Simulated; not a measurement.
# TiBrO (P1): tuning ndim

Aim: find the choice of ndim that runs TiBrO fastest, at PBE+U. This setting moves, with any that are tied to it; all else stays.

All numbers are computed with an electronic-structure code; they aren't measurements. Logs are shortened: lines on timing, memory, paths and dates and some standing lists are left out, and cuts for length are marked.

## 1. The cell of the first run

The typed cell holds 6 atoms: a = 3.487 Å, b = 3.787 Å, c = 8.529 Å, α = 90.00°, β = 90.00°, γ = 90.00°.

The cell isn't the ideal one: atoms moved at random, drawn with an rms of 0.05 Å.

## 2. With ndim 1

The input, input.yaml:

```yaml
crystal:
  lattice:
    - [3.487, 0.0, 0.0]
    - [0.0, 3.787, 0.0]
    - [0.0, 0.0, 8.529]
  atoms:
    - { symbol: Br, position: [-0.009226, -0.001158, 0.670889] }
    - { symbol: Br, position: [0.521584, 0.484303, 0.329793] }
    - { symbol: Ti, position: [0.496022, 0.002573, 0.893443] }
    - { symbol: Ti, position: [-0.003466, 0.491399, 0.1113] }
    - { symbol: O, position: [0.007736, 0.012224, 0.055504] }
    - { symbol: O, position: [0.49543, 0.506396, 0.951113] }
hamiltonian:
  xc: pbe
  pseudopotentials: { kind: paw }
  hubbard: { sites: [{ species: Ti, l: d, u_eff: 3.5 }] }
kpoints:
  mp_grid: { grid: [6, 5, 3] }
scf:
  occupations: { method: fermi_dirac, width: 0.05 }
  mixing: { ndim: 1 }
output:
  forces: true
  stress: true
  eigenvalues: true
```

Potentials or basis: built-in PAW.

On the command line:

```bash
> dft run input.yaml --threads 16 --pin off --max-ram 65536MiB --backend cpu --events-out ev --progress --plain --runs-dir out
```

The log of the run:

```text
Warning: RAYON_NUM_THREADS=56 ignored (pool sized by the plan → 16); use --threads N
Br: projections on atomic orbitals take those of the free atom [Ar 3d10] 4s2 4p5, of charge +0.00 (hamiltonian.pseudopotentials.projection_atoms); the dataset's partial waves leave at most 2.8e-6 of an orbital's norm unspanned inside its sphere
Ti: projections on atomic orbitals take those of the free atom [Ne] 3s2 3p6 3d2 4s2, of charge +0.00 (hamiltonian.pseudopotentials.projection_atoms); the dataset's partial waves leave at most 4.1e-7 of an orbital's norm unspanned inside its sphere
O: projections on atomic orbitals take those of the free atom [He] 2s2 2p4, of charge +0.00 (hamiltonian.pseudopotentials.projection_atoms); the dataset's partial waves leave at most 1.9e-8 of an orbital's norm unspanned inside its sphere
Engine: dft, aarch64-unknown-linux-gnu
Pseudopotentials: kind: paw
Pseudopotential: Br, paw, valence charge 7, recommended cutoff 420 eV (normal), Br.paw
Pseudopotential: Ti, paw, valence charge 12, recommended cutoff 420 eV (normal), Ti.paw
Pseudopotential: O, paw, valence charge 6, recommended cutoff 420 eV (normal), O.paw
Functional definition: PBE
  parameter kappa = 0.804
  parameter beta = 0.06672455060314922
  exchange = pbe_x(kappa = kappa, mu = beta*pi^2/3)
  correlation = pbe_c(beta = beta)
Crystal: 6 atoms, lattice volume = 112.628 Å³
Basis set: ecut = 420 eV, 2215 PW (Γ), exchange–correlation on 48×54×120 points (8 copies of the dense FFT grid, shifted against one another)
Bands: 31, of which v1, the nominal top of the filled ones, is band 25 counted from 1 (24 counted from 0)
Symmetry: 1 space group operations
Space group: P1 (ITA 1), of the structure as read, at distance tolerance 4.8e-5 Å
k-points: 46 of 90 (time reversal used)
Non-local potential: Br, projectors of the file, l = 0: 2, l = 1: 2, l = 2: 2
Non-local potential: Ti, projectors of the file, l = 0: 3, l = 1: 2, l = 2: 3, l = 3: 1
Non-local potential: O, projectors of the file, l = 0: 2, l = 1: 2, l = 2: 1
PAW form: soft (Blöchl's): semilocal exchange-correlation on the pseudo side does not see the compensation charge
PAW one-centre angular grid: Br, 110 points (default); XC on 64 Gauss nodes
PAW one-centre angular grid: Ti, 590 points (default); XC on 64 Gauss nodes
PAW one-centre angular grid: O, 110 points (default); XC on 64 Gauss nodes
Initial density: superposition of atomic densities (chi_scale 0.1, normalization cell, long waves of neutral atoms under a Hubbard term (reshape's long-wave potential 0.33 eV rms, cloud 2.80 Å wide))
Initial wavefunctions: pseudopotential atomic-orbital guess
Functional: x = pbe(κ = 0.804, μ = 0.2195149727645171), c = pbe(β = 0.06672455060314922)
SCF iter   1: F=—  HF=-11703.606163 eV  |F-HF|=—  |Δ(HF+E_count)|=         —  Δρ=7.37e-2  dr2=2.20e1  ethr=3.10e-3  ⟨swp⟩=6.8  Hψ=6501  notcnv=0
preconditioner: auto → LDOS  [metal: Δε(μ)=0.002 eV  Ē_g=6.208 eV  σ=0.050 eV  W_gap=0.01  n_scr=26 (ndim 1)  ℏωp=19.2 eV  f_vac=0.033  D(μ)=9.25/eV (n_scr^D=110)  β→1.0]
SCF iter   2: F=—  HF=-11701.487977 eV  |F-HF|=—  |Δ(HF+E_count)|=    2.12e0  Δρ=4.28e-2  dr2=2.91e0  ethr=3.10e-3  ⟨swp⟩=3.2  Hψ=3177  notcnv=0
SCF iter   3: F=—  HF=-11701.609654 eV  |F-HF|=—  |Δ(HF+E_count)|=   1.22e-1  Δρ=3.44e-2  dr2=6.53e-1  ethr=3.10e-3  ⟨swp⟩=2.8  Hψ=2509  notcnv=0
SCF iter   4: F=—  HF=-11701.740497 eV  |F-HF|=—  |Δ(HF+E_count)|=   1.31e-1  Δρ=2.71e-2  dr2=2.79e-1  ethr=1.31e-3  ⟨swp⟩=3.5  Hψ=2428  notcnv=0
SCF iter   5: F=—  HF=-11701.793107 eV  |F-HF|=—  |Δ(HF+E_count)|=   5.26e-2  Δρ=1.98e-2  dr2=1.41e-1  ethr=5.59e-4  ⟨swp⟩=2.2  Hψ=2041  notcnv=0  defer=1
SCF iter   6: F=—  HF=-11701.845643 eV  |F-HF|=—  |Δ(HF+E_count)|=   5.25e-2  Δρ=1.51e-2  dr2=1.10e-1  ethr=2.82e-4  ⟨swp⟩=2.7  Hψ=2335  notcnv=0  defer=1
SCF iter   7: F=—  HF=-11701.874888 eV  |F-HF|=—  |Δ(HF+E_count)|=   2.92e-2  Δρ=1.19e-2  dr2=7.54e-2  ethr=2.21e-4  ⟨swp⟩=4.2  Hψ=2445  notcnv=0  defer=1
SCF iter   8: F=—  HF=-11701.890334 eV  |F-HF|=—  |Δ(HF+E_count)|=   1.54e-2  Δρ=9.84e-3  dr2=7.08e-2  ethr=1.51e-4  ⟨swp⟩=4.0  Hψ=2882  notcnv=0  defer=5
SCF iter   9: F=—  HF=-11701.897633 eV  |F-HF|=—  |Δ(HF+E_count)|=   7.30e-3  Δρ=8.11e-3  dr2=3.41e-2  ethr=1.42e-4  ⟨swp⟩=4.1  Hψ=2705  notcnv=0  defer=1
SCF iter  10: F=—  HF=-11701.907945 eV  |F-HF|=—  |Δ(HF+E_count)|=   1.03e-2  Δρ=7.57e-3  dr2=4.32e-2  ethr=6.82e-5  ⟨swp⟩=3.0  Hψ=2767  notcnv=0  defer=1
SCF iter  11: F=—  HF=-11701.915015 eV  |F-HF|=—  |Δ(HF+E_count)|=   7.07e-3  Δρ=8.88e-3  dr2=8.39e-2  ethr=6.82e-5  ⟨swp⟩=2.8  Hψ=2748  notcnv=0  defer=1
[... 20 lines left out ...]
Mixer restart at iter 31: flushing history
iteration 31: the SCF's residuals had fallen too slowly under its mixing. It goes on by minimising its free energy, and can end on another state than longer mixing would; under `scf.algorithm: density_mixing` no SCF does so, but by `scf.convergence.dm_fallback`
SCF iter  32: F=—  HF=-11703.534822 eV  |F-HF|=—  |Δ(HF+E_count)|=    1.67e0  Δρ=9.07e-2  dr2=2.12e1  ethr=2.00e-6  ⟨swp⟩=6.9  Hψ=17527  notcnv=0
SCF iter  33: F=—  HF=-11701.836084 eV  |F-HF|=—  |Δ(HF+E_count)|=    1.70e0  Δρ=1.21e-2  dr2=1.69e-1  ethr=2.00e-6  ⟨swp⟩=7.0  Hψ=12161  notcnv=0
SCF iter  34: F=—  HF=-11701.908391 eV  |F-HF|=—  |Δ(HF+E_count)|=   7.23e-2  Δρ=1.43e-3  dr2=1.86e-3  ethr=2.00e-6  ⟨swp⟩=5.0  Hψ=10371  notcnv=0
SCF iter  35: F=—  HF=-11701.908481 eV  |F-HF|=—  |Δ(HF+E_count)|=   8.96e-5  Δρ=2.61e-4  dr2=6.97e-5  ethr=2.00e-6  ⟨swp⟩=4.1  Hψ=7620  notcnv=0
SCF iter  36: F=—  HF=-11701.908470 eV  |F-HF|=—  |Δ(HF+E_count)|=   1.04e-5  Δρ=7.99e-5  dr2=6.70e-6  ethr=1.39e-7  ⟨swp⟩=3.2  Hψ=5378  notcnv=0
SCF iter  37: F=—  HF=-11701.908469 eV  |F-HF|=—  |Δ(HF+E_count)|=   1.70e-6  Δρ=2.61e-5  dr2=1.97e-6  ethr=1.34e-8  ⟨swp⟩=1.7  Hψ=4342  notcnv=0
SCF iter  38: F=—  HF=-11701.908468 eV  |F-HF|=—  |Δ(HF+E_count)|=   2.51e-7  Δρ=7.57e-6  dr2=6.55e-8  ethr=2.00e-10  ⟨swp⟩=4.4  Hψ=6138  notcnv=0
SCF iter  39: F=-11701.908469 eV  HF=-11701.908469 eV  |F-HF|=4.48e-9  |Δ(HF+E_count)|=   6.88e-8  Δρ=2.33e-6  dr2=4.96e-9  ethr=1.31e-10  ⟨swp⟩=3.0  Hψ=5692  notcnv=0
SCF iter  40: F=-11701.908469 eV  HF=-11701.908469 eV  |F-HF|=4.48e-9  |Δ(HF+E_count)|=    0.00e0  Δρ=2.33e-6  dr2=4.96e-9  ethr=9.93e-12  ⟨swp⟩=2.5  Hψ=5861  notcnv=0
SCF 1 converged in 40 iterations: F = -11701.908469 eV  dr2 = 4.96e-9
SCF converged after 40 iterations
Free energy (F): -11701.908469 eV
Harris-Foulkes:  -11701.908469 eV  (|F-HF|=4.48e-9)
Internal energy: -11701.875503 eV  (E = F + TS)
E sigma→0 (E₀):  -11701.891986 eV
Entropy (-TS):   -0.032965 eV (-5.494 meV/atom)
Fermi energy:    7.977195 eV
--- Per-component energies (eV) ---
  E_band       = -522.472969
  E_kinetic    = 1162.039577
  E_local      = -5814.993375  (includes V_loc(G=0)·N_el)
  E_nonlocal   = 250.394831
  E_hartree    = 2475.163718
  E_xc         = -872.415192
  E_vxc        = -640.494042  (∫ρ·V_xc dr)
  E_hubbard    = 5.530233  (on-site DFT+U / exact-exchange correction)
  E_vhub       = 2.657498  (the Hubbard potential's part of the band-sum identity)
  E_paw        = -6902.699273  (= ΣΔE_a)
  E_vpaw       = -432.411492  (= ΣTr[D̂ρ^β])
  E_aug_tail   = 0.005246  (compensation charges beyond the density's cutoff)
  E_ewald      = -2004.901270
  E_smearing   = -0.032965  (= −TS)
  E_closure    = 0.000000  (closes the sum)
  Σ components = -11701.908469   (vs F -11701.908469, Δ=0.00e0)
--- Forces (eV/Å), atoms counted from 1 ---
  atom   1  Br     0.10267782     0.01172774     0.13742227
  atom   2  Br    -0.41518674     0.05968372     0.21452261
  atom   3  Ti    -0.03883514     0.07754937    -0.93821458
  atom   4  Ti     0.35763853     0.78358186     0.69620580
  atom   5  O     -0.14655911    -0.89851783     0.08300586
  atom   6  O      0.14026428    -0.03402653    -0.19290128
  max |Σ_I F_I| component: 4.07e-5 eV/Å
--- Stress (GPa, compression-positive) ---
       -0.680198      -0.025871      -1.551712
       -0.025868       5.891857       0.484046
       -1.551712       0.484047       4.425724
  P = ⅓ Tr σ = 3.2125 GPa (32.125 kbar)
--- Band table (eV; the first three rows and the last of 46) ---
  k-point 0: bands = ["-51.0783", "-51.0202", "-27.7743", "-27.6667", "-27.2458", "-27.1407", "-27.0177", "-26.8736", "-12.5397", "-11.6634", "-8.1185", "-7.9007", "1.1994", "1.3108", "1.6996", "1.8271", "3.0886", "3.5014", "3.6005", "4.6666", "4.8566", "4.9220", "5.2448", "5.2874", "7.3949", "7.6265", "8.3788", "9.3465", "9.9850", "10.1043", "10.1819"]
  k-point 1: bands = ["-51.0783", "-51.0202", "-27.7743", "-27.6667", "-27.2458", "-27.1407", "-27.0177", "-26.8736", "-12.5396", "-11.6634", "-8.1452", "-7.8725", "1.1454", "1.2259", "1.7175", "1.9016", "3.4218", "3.5100", "3.6011", "4.2761", "4.9121", "4.9423", "5.1945", "5.2545", "7.4092", "7.6247", "8.3784", "9.3465", "9.9297", "10.0881", "10.1970"]
  k-point 2: bands = ["-51.0751", "-51.0204", "-27.7966", "-27.7104", "-27.2389", "-27.1453", "-26.9996", "-26.8795", "-12.3087", "-11.5663", "-8.0431", "-7.8533", "0.6193", "1.7191", "1.7658", "1.8266", "2.7526", "3.1425", "3.4056", "4.3577", "4.5977", "4.6252", "4.9199", "5.2529", "7.4519", "7.5543", "8.8926", "9.4357", "9.4401", "9.4543", "10.5250"]
  k-point 45: bands = ["-51.0647", "-51.0172", "-27.8202", "-27.7889", "-27.2857", "-27.2207", "-26.9538", "-26.8897", "-11.5581", "-11.5405", "-7.5270", "-7.4072", "0.3767", "0.4333", "1.9261", "1.9751", "2.5437", "2.6546", "2.9344", "2.9861", "3.8592", "3.9498", "4.3450", "4.4159", "8.2193", "8.2387", "9.1368", "9.1488", "9.6097", "9.6267", "10.4789"]
Occupation matrices written to <dir>
```

It took 25 s on 16 threads of Arm Neoverse N1, host not shared; peak memory 0.94 GiB.

What came out:

| Property | Result |
| --- | --- |
| Free energy | -11701.9085 eV |
| Pressure | 3.2 GPa |
| Largest force | 1.108 eV/Å |
| Band gap on the k mesh | none (metal or under the smearing width) |

## 3. With ndim 2

input.yaml: that of step 2 with these lines changed.

```diff
@@ -20,3 +20,3 @@
   occupations: { method: fermi_dirac, width: 0.05 }
-  mixing: { ndim: 1 }
+  mixing: { ndim: 2 }
 output:
```

Potentials or basis: built-in PAW.

On the command line:

```bash
> dft run input.yaml --threads 16 --pin off --max-ram 65536MiB --backend cpu --events-out ev --progress --plain --runs-dir out
```

Run time: 19 s. Hardware: 16 threads of Arm Neoverse N1, host not shared; peak memory 0.94 GiB.

The run converged. Its results:

| Item | Value |
| --- | --- |
| Free energy | -11701.9085 eV |
| Pressure | 3.2 GPa |
| Largest force | 1.107 eV/Å |
| Band gap on the k mesh | none (metal or under the smearing width) |

## 4. With ndim 4

input.yaml: that of step 3 with these lines changed.

```diff
@@ -20,3 +20,3 @@
   occupations: { method: fermi_dirac, width: 0.05 }
-  mixing: { ndim: 2 }
+  mixing: { ndim: 4 }
 output:
```

On the command line:

```bash
> dft run input.yaml --threads 16 --pin off --max-ram 65536MiB --backend cpu --events-out ev --progress --plain --runs-dir out
```

Wall time 7.2 s (16 threads of Arm Neoverse N1, host not shared); peak memory 0.78 GiB.

It converged, with:

```yaml
Free_energy: -11701.9085 eV
Pressure: 3.2 GPa
Largest_force: 1.108 eV/Å
Band_gap_on_the_k_mesh: none (metal or under the smearing width)
```

## 5. With ndim 8

input.yaml: that of step 4 with these lines changed.

```diff
@@ -20,3 +20,3 @@
   occupations: { method: fermi_dirac, width: 0.05 }
-  mixing: { ndim: 4 }
+  mixing: { ndim: 8 }
 output:
```

On the command line:

```bash
> dft run input.yaml --threads 16 --pin off --max-ram 65536MiB --backend cpu --events-out ev --progress --plain --runs-dir out
```

Wall time 5 s (16 threads of Arm Neoverse N1, host not shared); peak memory 0.78 GiB.

It converged, with:

* Free energy: -11701.9085 eV
* Pressure: 3.2 GPa
* Largest force: 1.108 eV/Å
* Band gap on the k mesh: none (metal or under the smearing width)

## 6. With ndim 12

input.yaml: that of step 5 with these lines changed.

```diff
@@ -20,3 +20,3 @@
   occupations: { method: fermi_dirac, width: 0.05 }
-  mixing: { ndim: 8 }
+  mixing: { ndim: 12 }
 output:
```

Potentials or basis: built-in PAW.

On the command line:

```bash
> dft run input.yaml --threads 16 --pin off --max-ram 65536MiB --backend cpu --events-out ev --progress --plain --runs-dir out
```

Run time: 4.5 s. Hardware: 16 threads of Arm Neoverse N1, host not shared; peak memory 0.78 GiB.

Results (log left out):

```
Free energy            : -11701.9085 eV
Pressure               : 3.2 GPa
Largest force          : 1.108 eV/Å
Band gap on the k mesh : none (metal or under the smearing width)
```

## 7. With ndim 20

input.yaml: that of step 6 with these lines changed.

```diff
@@ -20,3 +20,3 @@
   occupations: { method: fermi_dirac, width: 0.05 }
-  mixing: { ndim: 12 }
+  mixing: { ndim: 20 }
 output:
```

On the command line:

```bash
> dft run input.yaml --threads 16 --pin off --max-ram 65536MiB --backend cpu --events-out ev --progress --plain --runs-dir out
```

Run time: 4.5 s. Hardware: 16 threads of Arm Neoverse N1, host not shared; peak memory 0.79 GiB.

It converged, with:

```yaml
Free_energy: -11701.9085 eV
Pressure: 3.2 GPa
Largest_force: 1.108 eV/Å
Band_gap_on_the_k_mesh: none (metal or under the smearing width)
```

## 8. The series at a glance

| ndim | energy less the last converged row (meV/atom) | SCF cycles | wall time (s) | peak memory (GiB) |
| --- | --- | --- | --- | --- |
| 1 | 0.00 | 40 | 25 | 0.94 |
| 2 | 0.00 | 56 | 19 | 0.94 |
| 4 | 0.00 | 38 | 7.2 | 0.78 |
| 8 | 0.00 | 22 | 5 | 0.78 |
| 12 | 0.00 | 19 | 4.5 | 0.78 |
| 20 | 0.00 | 19 | 4.5 | 0.79 |

Fastest here: 12 (4.5 s), level within noise with 8, 20; slowest of those that converged: 1 (25 s). These are single runs, one after another on one machine, so differences under about a fifth mean little.

Caveats: U without spin polarisation on a metal has little footing.
